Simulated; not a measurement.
The system is ThAs.

```
Th As
1.0
     0.00000    2.98600    2.98600
     2.98600    0.00000    2.98600
     2.98600    2.98600    0.00000
Th As
1 1
Direct
  0.00000 0.00000 0.00000
  0.50000 0.50000 0.50000
```

Base run:

```yaml
Program: an electronic-structure code
Functional: PBEsol
Potentials_or_basis: built-in PAW
Cutoff: 420 eV
Density_cutoff: 1680 eV
k_mesh: 8 × 8 × 8
Occupations: fermi-dirac, width 0.05 eV
Spin: no spin polarisation
Hubbard_terms: Th f U = 2 eV
```

Its results: band gap on the k mesh none (metal or under the smearing width); pressure -0.4 GPa.

Problem. The run is repeated on the same cell with these changes: hubbard terms from Th f U = 2 eV to Th f U = 4 eV. What comes out?

Solution. Band gap on the k mesh none (metal or under the smearing width); pressure 0.7 GPa.

Caveats: the magnetic or orbital state may not be the lowest; spin-orbit coupling is left out, which moves the levels of the heavy elements; U without spin polarisation on a metal has little footing; the PAW data sets come from PBE, with cores solved anew for the run's functional, which leaves a small shift of forces and pressure; the U is typed as a test and isn't derived for this compound; the density of states is complete only up to the lowest level of the last band computed.

Not every run made on this cell is shown here.

Of two timed runs behind this (inputs of 2 atoms), the shorter needed 4.5 s of wall time and the longer 5 s, on 2 threads of AMD EPYC 7R43 (Zen 3). Launch command: `dft run input.yaml --threads 2 --pin off --max-ram 5632MiB --backend cpu --events-out ev --progress --plain --runs-dir out`. The hosts were shared, and the program was a development build.
